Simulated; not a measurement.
Input and command of a calculation (plane waves; scalar-relativistic PAW potentials unless the input names others):

```yaml
crystal:
  lattice:
    - [3.2027996613, 0.0, 0.0]
    - [0.0, 3.2027996613, 0.0]
    - [0.0, 0.0, 4.5411754065]
  atoms:
    - { symbol: Ta, position: [0.0, 0.0, 0.0] }
    - { symbol: Ta, position: [0.5, 0.5, 0.5] }
    - { symbol: C, position: [0.0, 0.0, 0.5] }
    - { symbol: "N", position: [0.5, 0.5, 0.0] }
basis:
  ecutwfc: 420
kpoints:
  mp_grid: { grid: [14, 14, 10] }
hamiltonian:
  xc: pbe
scf:
  occupations: { method: fermi_dirac, width: 0.3 }
  n_extra_bands: 0
  max_iter: 80
output:
  forces: true
  eigenvalues: true
  stress: true
```

```bash
dft run input.yaml --threads 1 --pin off --max-ram 2560MiB --backend cpu --events-out ev --progress --plain --runs-dir out
```

Q: What will the program do with this input?

A: The program refuses it, because of too few bands (scf.n_extra_bands: not typed → 0). Also changed, but not at fault: scf.occupations: {"method": "gaussian", "width": 0.1} → {"method": "fermi_dirac", "width": 0.3}. With the sound run's settings it is accepted.

Abridged log:
```
Error: inconsistent input (scf.n_extra_bands, scf.occupations.method): n_bands = 18 leaves no empty band above the 18 bands per channel that the deck's 35 electrons occupy, and the occupations search for the Fermi level (a smearing at a finite width, or tetrahedra): a level found among occupied bands alone can fill a metal as an insulator; raise scf.n_extra_bands until at least 19 bands are solved (omitted, it auto-derives to 25) (see scf.n_extra_bands in the input reference)
```